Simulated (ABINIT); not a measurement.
Runs of ABINIT 10.8.3 (patched build) on Ge. The structure is tetragonal, space group I4_1/amd (No. 141). The conventional cell has a = 5.149 Å, b = 5.149 Å, c = 2.795 Å, α = 90.00°, β = 90.00°, γ = 90.00°. Ge (site symmetry -4m2) has 6 Ge at 2.67 to 2.79 Å as nearest neighbours. This isn't the form of Ge at room conditions, which is diamond.

```csv
level,potentials or basis,cutoff (eV),smearing,model dielectric constant (diemac),other keys,gap on the mesh (eV),pressure (GPa)
B3LYP,SPMS NC PBE v1.0,707,fermi-dirac 0.05 eV,-,-,none,89.8
HSE03(Libxc),SPMS NC PBE v1.0,707,fixed,-,-,none,(a)
PBE0,PseudoDojo NC SR PBE v0.4.1 standard,952,fixed,-,-,none,-
PBE0,SPMS NC PBE v1.0,707,fixed,1,diemac = 1,none,-0.3
```

Alike in all rows: task single point; no spin polarisation; cell as given; k mesh 3 × 3 × 3; the mesh is coarse, so values aren't converged.

Problem. Estimate the missing entries.

Solution. (a) -3.2.

Caveats: all runs use coarse meshes; exact exchange is summed on a coarse mesh, which widens gaps by tenths of an eV; the potentials were made for another functional, which shifts forces and pressure; the pressure on the cell as given is tens of GPa (some runs); Libxc's HSE differs a little from that of other programs (some runs).

A k mesh can miss the band edges, and the runs leave out spin-orbit coupling on Ge.

A gap of «none» marks a metal or a gap under the smearing width.

Wall time of the runs with 2 atoms in the input: HSE03 single point, 4.9 min; B3LYP single point, 6.9 min; PBE0 single point (2 runs), 9.3 to 13 min each. They ran on 4 MPI ranks of Arm Neoverse V2. Launch command: `mpirun --bind-to none -np 4 abinit run.abi > log 2>&1`. This isn't a like-for-like benchmark. The hosts were shared with other jobs.
